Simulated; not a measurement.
A run of the program:

input.yaml

```yaml
crystal:
  lattice:
    - [-3.55, 3.55, 3.135]
    - [3.55, -3.55, 3.135]
    - [3.55, 3.55, -3.135]
  atoms:
    - { symbol: "Y", position: [0.75, 0.25, 0.5] }
    - { symbol: "Y", position: [0.0, 0.0, 0.0] }
    - { symbol: V, position: [0.25, 0.75, 0.5], spin: 2.0 }
    - { symbol: V, position: [0.5, 0.5, 0.0], spin: 2.0 }
    - { symbol: O, position: [0.65, 0.84, 0.19] }
    - { symbol: O, position: [0.59, 0.9, 0.69] }
    - { symbol: O, position: [0.65, 0.46, 0.81] }
    - { symbol: O, position: [0.21, 0.9, 0.31] }
    - { symbol: O, position: [0.1, 0.79, 0.69] }
    - { symbol: O, position: [0.16, 0.35, 0.81] }
    - { symbol: O, position: [0.1, 0.41, 0.31] }
    - { symbol: O, position: [0.54, 0.35, 0.19] }
kpoints:
  mp_grid: { grid: [6, 6, 6] }
  band_path:
    path:
      - [0.0, 0.0, 0.0]
      - [0.0, 0.0, 0.5]
      - [-0.5, 0.5, 0.5]
      - [0.0, 0.0, 0.0]
      - [0.4449657806, 0.4449657806, -0.4449657806]
      - [0.25, 0.25, 0.25]
      - [0.0, 0.5, 0.0]
      - [-0.4449657806, 0.5550342194, 0.4449657806]
    npoints: 12
scf:
  occupations: { method: fermi_dirac, width: 0.05 }
hamiltonian:
  xc: pbesol
  pseudopotentials: { kind: all_electron, lapw: { basis_error: 0.002 } }
magnetization:
  spin_polarized: true
output:
  forces: true
  stress: true
  eigenvalues: true
```

Potentials or basis: all-electron LAPW, scalar-relativistic.

Command:

```console
$ dft run input.yaml --threads 8 --pin off --max-ram 28672MiB --backend cpu --events-out ev --progress --plain --runs-dir out
```

Hardware: 8 threads of Intel(R) Xeon(R) Platinum 8488C (Sapphire Rapids), with other jobs on the host.

How long does it take, and how much memory?

Wall time 2.3 min on 8 threads of Intel(R) Xeon(R) Platinum 8488C (Sapphire Rapids), on a shared host, peak memory 3.4 GiB. Counts: scf iterations 12, plane waves 4543, k points 30, bands 101.
